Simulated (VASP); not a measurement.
# IrW (Pmma) in VASP: optical spectrum with PBE

Aim: the optical spectrum of IrW with PBE.

All numbers are computed with VASP 6.6.1; they aren't measurements. Logs are shortened: lines on timing, memory, paths and dates and some standing lists are left out, and cuts for length are marked.

## Step 1: The structure

The structure is orthorhombic, space group Pmma (No. 51). The conventional cell has a = 4.452 Å, b = 2.760 Å, c = 4.811 Å, α = 90.00°, β = 90.00°, γ = 90.00°. Around Ir (site symmetry mm2) lie 8 W at 2.74 to 2.77 Å and 4 Ir at 2.75 to 2.76 Å. Around W (site symmetry mm2) lie 8 Ir at 2.74 to 2.77 Å and 4 W at 2.75 to 2.76 Å.

## Step 2: Optical spectrum, PBE, spin-orbit coupling, no magnetisation

Contents of INCAR:

```
SYSTEM = IrW
  ALGO = Normal
  CSHIFT = 0.1
  EDIFF = 1E-6
  ENCUT = 500
  GGA = PE
  GGA_COMPAT = .FALSE.
  ISIF = 2
  ISMEAR = 0
  LASPH = .TRUE.
  LCHARG = .FALSE.
  LMAXMIX = 4
  LOPTICS = .TRUE.
  LORBIT = 11
  LREAL = .FALSE.
  LSORBIT = .TRUE.
  LWAVE = .FALSE.
  MAGMOM = 0 0 0 0 0 0 0 0 0 0 0 0
  NBANDS = 126
  NEDOS = 1000
  NELM = 80
  PREC = Accurate
  SIGMA = 0.05
```

Contents of KPOINTS:

```
k-points
0
G
  5 7 5
  0 0 0
```

Contents of POSCAR:

```
IrW
1.0
    4.4520000000      0.0000000000      0.0000000000
    0.0000000000      2.7600000000      0.0000000000
    0.0000000000      0.0000000000      4.8110000000
Ir W
2 2
Direct
    0.7500000000      0.5000000000      0.3330000000
    0.2500000000      0.5000000000      0.6670000000
    0.7500000000      0.0000000000      0.8330000000
    0.2500000000      0.0000000000      0.1670000000
```

Potentials or basis: VASP PAW PBE potentials, release 64 (Ir, W).

The run is started by

```sh
cat potpaw_PBE.64/Ir/POTCAR potpaw_PBE.64/W/POTCAR > POTCAR
mpirun -np 1 vasp_ncl > vasp.out
```

OUTCAR:

```text
SYSTEM = IrW
   EDIFF = 1E-6
   ENCUT = 500
   GGA = PE
   ISIF = 2
   ISMEAR = 0
   LASPH = .TRUE.
   LORBIT = 11
   LREAL = .FALSE.
   LSORBIT = .TRUE.
   NELM = 80
   PREC = Accurate

 ion  position               nearest neighbor table
   1  0.750  0.500  0.333-   4 2.74   4 2.74   4 2.74   4 2.74   2 2.75   2 2.75   3 2.77   3 2.77
                             3 2.77   3 2.77
   2  0.250  0.500  0.667-   3 2.74   3 2.74   3 2.74   3 2.74   1 2.75   1 2.75   4 2.77   4 2.77
                             4 2.77   4 2.77
   3  0.750  0.000  0.833-   2 2.74   2 2.74   2 2.74   2 2.74   4 2.75   4 2.75   1 2.77   1 2.77
                             1 2.77   1 2.77
   4  0.250  0.000  0.167-   1 2.74   1 2.74   1 2.74   1 2.74   3 2.75   3 2.75   2 2.77   2 2.77
                             2 2.77   2 2.77

  LATTYP: Found a simple orthorhombic cell.
 ALAT       =     2.7600000000
 B/A-ratio  =     1.6130434783
 C/A-ratio  =     1.7431159420

  Lattice vectors:

 A1 = (   0.0000000000,  -2.7600000000,   0.0000000000)
 A2 = (   4.4520000000,   0.0000000000,   0.0000000000)
 A3 = (   0.0000000000,   0.0000000000,   4.8110000000)

Analysis of symmetry for initial positions (statically):
=====================================================================
 Subroutine PRICEL returns:
 Original cell was already a primitive cell.

 Routine SETGRP: Setting up the symmetry group for a
 simple orthorhombic supercell.

 Subroutine GETGRP returns: Found  8 space group operations
 (whereof  4 operations were pure point group operations)
 out of a pool of  8 trial point group operations.

The static configuration has the point symmetry C_2h.
 The point group associated with its full space group is D_2h.

Analysis of symmetry for dynamics (positions and initial velocities):
=====================================================================
 Subroutine PRICEL returns:
 Original cell was already a primitive cell.

 Routine SETGRP: Setting up the symmetry group for a
 simple orthorhombic supercell.

 Subroutine GETGRP returns: Found  8 space group operations
 (whereof  4 operations were pure point group operations)
 out of a pool of  8 trial point group operations.

The dynamic configuration has the point symmetry C_2h.
 The point group associated with its full space group is D_2h.

Analysis of structural, dynamic, and magnetic symmetry:
=====================================================================
 Subroutine PRICEL returns:
 Original cell was already a primitive cell.

 Routine SETGRP: Setting up the symmetry group for a
 simple orthorhombic supercell.

 Subroutine GETGRP returns: Found  8 space group operations
 (whereof  4 operations were pure point group operations)
 out of a pool of  8 trial point group operations.

The overall configuration has the point symmetry C_2h.
 The point group associated with its full space group is D_2h.

 Subroutine INISYM returns: Found  8 space group operations
 (whereof  4 operations are pure point group operations),
 and found     1 'primitive' translations

----------------------------------------------------------------------------------------

                                     Primitive cell

  volume of cell :      59.1153

  direct lattice vectors                    reciprocal lattice vectors
     4.452000000  0.000000000  0.000000000     0.224618149  0.000000000  0.000000000
     0.000000000  2.760000000  0.000000000     0.000000000  0.362318841  0.000000000
     0.000000000  0.000000000  4.811000000     0.000000000  0.000000000  0.207856994

  length of vectors
     4.452000000  2.760000000  4.811000000     0.224618149  0.362318841  0.207856994

  position of ions in fractional coordinates (direct lattice)
     0.750000000  0.500000000  0.333000000
     0.250000000  0.500000000  0.667000000
     0.750000000  0.000000000  0.833000000
     0.250000000  0.000000000  0.167000000

[... 1226 lines left out ...]
  -------------------------------------------------------------------------------------
  Total        2.2040469      2.0863440      2.9654744      0.0000000      0.0000000      0.0000000
  in kB       59.7354066     56.5453509     80.3720724      0.0000000      0.0000000      0.0000000
  external PRESSURE =      65.5509433 kB  Pullay stress =       0.0000000 kB

 VOLUME and BASIS-vectors are now :
 -----------------------------------------------------------------------------
  energy-cutoff  :      500.00
  volume of cell :       59.12
      direct lattice vectors                 reciprocal lattice vectors
     4.452000000  0.000000000  0.000000000     0.224618149  0.000000000  0.000000000
     0.000000000  2.760000000  0.000000000     0.000000000  0.362318841  0.000000000
     0.000000000  0.000000000  4.811000000     0.000000000  0.000000000  0.207856994

 POSITION                                       TOTAL-FORCE (eV/Angst)
 -----------------------------------------------------------------------------------
      3.33900      1.38000      1.60206         0.000000      0.000000     -0.852744
      1.11300      1.38000      3.20894         0.000000     -0.000000      0.852744
      3.33900      0.00000      4.00756         0.000000      0.000000     -0.264715
      1.11300      0.00000      0.80344         0.000000      0.000000      0.264715
 -----------------------------------------------------------------------------------
    total drift:                                0.000000      0.000000      0.000000

  FREE ENERGIE OF THE ION-ELECTRON SYSTEM (eV)
  ---------------------------------------------------
  free  energy   TOTEN  =       -46.1072214792 eV

  energy  without entropy=      -46.1036861235  energy(sigma->0) =      -46.10545380

 electrical conductivity sigma (Mega S m-1) (frequency dependency in vasprun.xml)
  --------------------------------------------------------------------------------------
       0.078       0.000       0.000
       0.000       0.093       0.000
       0.000       0.000       0.162

  frequency dependent IMAGINARY DIELECTRIC FUNCTION (independent particle, no local field effects) density-density
     E(ev)      X         Y         Z        XY        YZ        ZX
  --------------------------------------------------------------------------------------------------------------
     0.00000     0.00000     0.00000     0.00000     0.00000     0.00000     0.00000
     0.54471    35.93457    19.03194    40.83725     0.00000     0.00000    -0.00000
     1.08941    21.16447    26.34080    20.31515     0.00000     0.00000    -0.00000
     1.63412    19.53101    29.62187    14.63924     0.00000     0.00000    -0.00000
     2.17883    24.78930    32.82912    15.21680     0.00000     0.00000     0.00000
     2.72353    26.65274    27.03096    24.66275     0.00000     0.00000    -0.00000
[... 92 lines left out ...]
    53.38123     0.00187     0.00187     0.00189     0.00000     0.00000     0.00000
    53.92594     0.00178     0.00178     0.00181     0.00000     0.00000     0.00000

  frequency dependent      REAL DIELECTRIC FUNCTION (independent particle, no local field effects) density-density
     E(ev)        X           Y           Z          XY          YZ          ZX
  --------------------------------------------------------------------------------------------------------------
     0.00000    70.74950    84.88687   111.23624     0.00000     0.00000     0.00000
     0.54471    33.84750    40.13528    34.44393     0.00000     0.00000     0.00000
     1.08941    20.13301    28.37767    14.45376     0.00000     0.00000    -0.00000
     1.63412    23.23508    29.59121    19.43411     0.00000     0.00000    -0.00000
     2.17883    20.69710    20.71184    23.75466     0.00000     0.00000    -0.00000
     2.72353     8.37394     7.42014    19.99815     0.00000     0.00000     0.00000
[... 92 lines left out ...]
    53.38123     0.61856     0.61832     0.61257     0.00000     0.00000    -0.00000
    53.92594     0.62851     0.62826     0.62265     0.00000     0.00000    -0.00000

  frequency dependent IMAGINARY DIELECTRIC FUNCTION (independent particle, no local field effects) current-current
     E(ev)      X         Y         Z        XY        YZ        ZX
  --------------------------------------------------------------------------------------------------------------
     0.00000   256.42771   292.00004   399.77650     0.00000     0.00000     0.00000
     0.54471    46.46268    32.85087    52.02809     0.00000     0.00000    -0.00000
     1.08941    24.45929    31.04897    22.55999     0.00000     0.00000     0.00000
     1.63412    22.18029    33.04645    16.84742     0.00000     0.00000     0.00000
     2.17883    26.56519    34.61430    17.29859     0.00000     0.00000     0.00000
     2.72353    27.14031    27.45529    26.03488     0.00000     0.00000    -0.00000
[... 92 lines left out ...]
    53.38123     0.00044     0.00044     0.00044     0.00000     0.00000    -0.00000
    53.92594     0.00041     0.00040     0.00041     0.00000     0.00000    -0.00000

  frequency dependent      REAL DIELECTRIC FUNCTION (independent particle, no local field effects) current-current
     E(ev)        X           Y           Z          XY          YZ          ZX
  --------------------------------------------------------------------------------------------------------------
     0.00000    57.16551    36.91428    62.02134     0.00000     0.00000     0.00000
     0.54471    21.63453    34.63174    21.44864     0.00000     0.00000    -0.00000
     1.08941    16.67607    24.00452    11.54567     0.00000     0.00000     0.00000
     1.63412    20.98493    26.04114    17.97711     0.00000     0.00000    -0.00000
     2.17883    18.53529    17.80741    22.56308     0.00000     0.00000    -0.00000
     2.72353     6.48260     5.53695    18.29139     0.00000     0.00000    -0.00000
[... 92 lines left out ...]
    53.38123     0.61877     0.61859     0.61292     0.00000     0.00000    -0.00000
    53.92594     0.62872     0.62852     0.62298     0.00000     0.00000    -0.00000

 Spin-Orbit-Coupling matrix elements

 Ion:    1  E_soc:     -0.7775884
 l=   1
     0.0000000    -0.0424495    -0.0425464
    -0.0424495     0.0000000    -0.0449611
    -0.0425464    -0.0449611     0.0000000
 l=   2
     0.0000000    -0.0165578     0.0000000    -0.0184703    -0.0684974
    -0.0165578     0.0000000    -0.0506670    -0.0175255    -0.0176285
     0.0000000    -0.0506670     0.0000000    -0.0525445     0.0000000
    -0.0184703    -0.0175255    -0.0525445     0.0000000    -0.0169460
    -0.0684974    -0.0176285     0.0000000    -0.0169460     0.0000000
 l=   3
     0.0000000     0.0000000     0.0000000     0.0000000     0.0000000     0.0000000     0.0000000
     0.0000000     0.0000000     0.0000000     0.0000000     0.0000000     0.0000000     0.0000000
     0.0000000     0.0000000     0.0000000     0.0000000     0.0000000     0.0000000     0.0000000
     0.0000000     0.0000000     0.0000000     0.0000000     0.0000000     0.0000000     0.0000000
[... 49 lines left out ...]
 l=   2
     0.0000000    -0.0062928     0.0000000    -0.0084877    -0.0294789
    -0.0062928     0.0000000    -0.0217989    -0.0080677    -0.0094041
     0.0000000    -0.0217989     0.0000000    -0.0234877     0.0000000
    -0.0084877    -0.0080677    -0.0234877     0.0000000    -0.0080976
    -0.0294789    -0.0094041     0.0000000    -0.0080976     0.0000000
 l=   3
     0.0000000     0.0000000     0.0000000     0.0000000     0.0000000     0.0000000     0.0000000
     0.0000000     0.0000000     0.0000000     0.0000000     0.0000000     0.0000000     0.0000000
     0.0000000     0.0000000     0.0000000     0.0000000     0.0000000     0.0000000     0.0000000
     0.0000000     0.0000000     0.0000000     0.0000000     0.0000000     0.0000000     0.0000000
     0.0000000     0.0000000     0.0000000     0.0000000     0.0000000     0.0000000     0.0000000
     0.0000000     0.0000000     0.0000000     0.0000000     0.0000000     0.0000000     0.0000000
     0.0000000     0.0000000     0.0000000     0.0000000     0.0000000     0.0000000     0.0000000

 total charge

# of ion       s       p       d       tot
------------------------------------------
    1        0.727   0.817   7.000   8.544
    2        0.727   0.817   7.000   8.544
    3        0.664   0.711   4.158   5.533
    4        0.664   0.711   4.158   5.533
--------------------------------------------------
tot          2.781   3.056  22.316  28.153

 magnetization (x)

# of ion       s       p       d       tot
------------------------------------------
    1        0.000   0.000   0.000   0.000
    2        0.000   0.000   0.000   0.000
    3        0.000   0.000   0.000   0.000
    4        0.000   0.000   0.000   0.000
--------------------------------------------------
tot          0.000   0.000   0.000   0.000

 magnetization (y)

# of ion       s       p       d       tot
------------------------------------------
    1        0.000   0.000   0.000   0.000
    2        0.000   0.000   0.000   0.000
    3        0.000   0.000   0.000   0.000
    4        0.000   0.000   0.000   0.000
--------------------------------------------------
tot          0.000   0.000   0.000   0.000

 magnetization (z)

# of ion       s       p       d       tot
------------------------------------------
    1        0.000   0.000   0.000   0.000
    2        0.000   0.000   0.000   0.000
    3        0.000   0.000   0.000   0.000
    4        0.000   0.000   0.000   0.000
--------------------------------------------------
tot          0.000   0.000   0.000   0.000
```

It took 6.5 min on 1 thread of AMD EPYC 7R13 (Zen 3), shared host; peak memory 0.7 GiB.

Results:

```yaml
Free_energy: -46.1072 eV
Pressure: 6.6 GPa
Largest_force: 0.853 eV/Å
Valence_electrons_inside_the_program's_atomic_spheres: Ir 8.54; W 5.53
```

Forces on the atoms (eV/Å):
```
Ir   0.000  0.000 -0.853
Ir   0.000  0.000  0.853
W    0.000  0.000 -0.265
W    0.000  0.000  0.265
```

Dielectric function (mean over the directions given):
```tsv
energy (eV)	real part	imaginary part
0.27	55.56	42.88
0.76	33.41	27.18
1.25	22.37	20.92
1.74	23.83	20.51
2.29	20.79	27.58
2.78	11.68	25.69
3.27	9.35	28.21
3.76	-0.12	25.55
4.30	-1.65	21.16
4.79	-4.96	18.72
5.28	-6.12	14.03
5.83	-5.48	10.07
6.32	-4.41	9.10
6.81	-4.29	7.29
7.30	-3.87	6.18
7.84	-3.30	4.95
8.33	-1.83	4.76
8.82	-1.90	4.32
9.37	-1.23	3.23
9.86	-0.80	4.40
10.35	-1.04	3.74
10.84	-1.00	3.65
11.38	-0.99	3.66
11.87	-1.12	3.14
12.36	-1.04	2.37
12.91	-0.55	2.47
13.40	-0.52	2.77
13.89	-0.28	2.21
14.38	-0.23	1.64
14.93	0.26	1.98
15.42	0.68	2.30
15.91	0.89	2.53
16.45	0.32	3.05
16.94	0.11	2.99
17.43	-0.33	3.09
17.92	-0.58	3.19
18.47	-0.83	3.06
18.96	-1.15	2.79
19.45	-1.22	2.39
19.99	-1.17	1.85
```

Caveat: spectra need much finer meshes, so this one isn't converged; independent-particle spectra lack excitons.
